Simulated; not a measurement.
Crystal: CuO.

```xyz
4
Lattice="1.9910 -2.1536 0.0000 1.9910 2.1536 0.0000 0.0000 0.0000 5.1559" Properties=species:S:1:pos:R:3 pbc="T T T"
Cu    0.9955   -1.0768    0.0000
Cu    0.9955    1.0768    2.5780
O     1.9910    0.0000    1.2890
O     1.9910    0.0000    3.8669
```

Measurements of this composition are mostly on another form, of space group No. 15.

```yaml
Program: an electronic-structure code
Task: relaxation of cell and atoms
Functional: LDA
Potentials_or_basis: all-electron LAPW, scalar-relativistic
Basis_error_allowed: 0.002 eV/atom
k_mesh: 7 × 7 × 4
Occupations: fermi-dirac, width 0.05 eV
Spin: no spin polarisation
```

At the start: volume 11.05 Å³/atom.

Task: How do energy, volume and symmetry change on relaxing?

Result: Over 7 steps the energy falls by 33.1 meV/atom and the volume is 10.28 Å³/atom (-7.0 %); space group P4_2/mmc (No. 131, to 0.05 Å).

The path:
```csv
step,energy change (eV),largest force (eV/Å),volume (Å³)
1,0.0000,0.0000,44.21
2,-0.0949,0.0000,42.58
3,-0.1284,0.0000,40.80
4,-0.1297,0.0000,41.05
5,-0.1320,0.0000,41.10
6,-0.1320,0.0000,41.11
7,-0.1323,0.0000,41.11
```

Final structure:
```
CELL_PARAMETERS angstrom
2.01271 -2.02348 0.00000
2.01271 2.02348 0.00000
0.00000 0.00000 5.04739
ATOMIC_POSITIONS crystal
Cu 0.50000 0.00000 0.00000
Cu 0.00000 0.50000 0.50000
O 0.50000 0.50000 0.25000
O 0.50000 0.50000 0.75000
```

Caveat: the k mesh is thin for a metal, which can move the energy by tens of meV per atom; the run has no spin polarisation.

Time and hardware: the LDA cell relaxation behind this (4 atoms in its input) needed 70 s of wall time on 2 threads of Arm Neoverse V1, with a peak memory of 0.51 GiB. Launch command: `dft run input.yaml --threads 2 --pin off --max-ram 6144MiB --backend cpu --events-out ev --progress --plain --runs-dir out`. The host was shared, and the program was a development build.
